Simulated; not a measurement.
BaGaGeH: pressure against volume, fitted

```xyz
4
Lattice="4.3758 0.0000 0.0000 -2.1879 3.7896 0.0000 0.0000 0.0000 5.2687" Properties=species:S:1:pos:R:3 pbc="T T T"
Ba    0.0000    2.5264    0.0000
Ga    0.0000    0.0000    2.9009
Ge    2.1879    1.2632    2.3514
H     0.0000    0.0000    4.6523
```

Atoms are numbered in the order listed.

The cell comes from COD entry 4124024, which wasn't checked; take it as a given geometry.

No spin–orbit coupling, which matters for the heavy atoms here.

Level of theory: DFT, PBEsol, all-electron LAPW, scalar-relativistic.

Settings: a Γ-centred 8×8×6 k mesh, Fermi–Dirac smearing of 0.02 eV, basis error target 1 meV/atom, no spin polarisation.

The cell is scaled evenly. Fractional coordinates are held (clamped ions).

| V (Å³/atom) | P (GPa) |
| --- | --- |
| 20.531 | 0.12 |
| 20.968 | -0.95 |
| 21.405 | -1.90 |
| 21.623 | -2.33 |
| 21.842 | -2.72 |
| 22.060 | -3.10 |
| 22.279 | -3.46 |
| 23.152 | -4.72 |

Q: Fit a third-order Birch–Murnaghan curve to the pressures.

A: P = (3B0/2)(y^(7/2) − y^(5/2))[1 + (3/4)(B0′ − 4)(y − 1)] with y = (V0/V)^(2/3) fits within 0.01 GPa for V0 = 20.576 Å³/atom, B0 = 52.4 GPa and B0′ = 4.61.

Q: Predict the pressure at the withheld volume, 22.715 Å³/atom.

A: There y = 0.9362, so the fit gives -4.13 GPa; the run gave -4.13 GPa.

Cost: 9 timed runs behind this (inputs of 4 atoms) took 2.4 to 4.2 min of wall time each (median 2.9 min), on one thread of Arm Neoverse V2 or Intel Xeon at 2.5 GHz (Skylake/Cascade Lake). Launch command: `dft run input.yaml --threads 1 --pin off --max-ram 4096MiB --backend cpu --events-out ev --progress --plain --runs-dir out`. The hosts were shared with other jobs. The program was a development build.
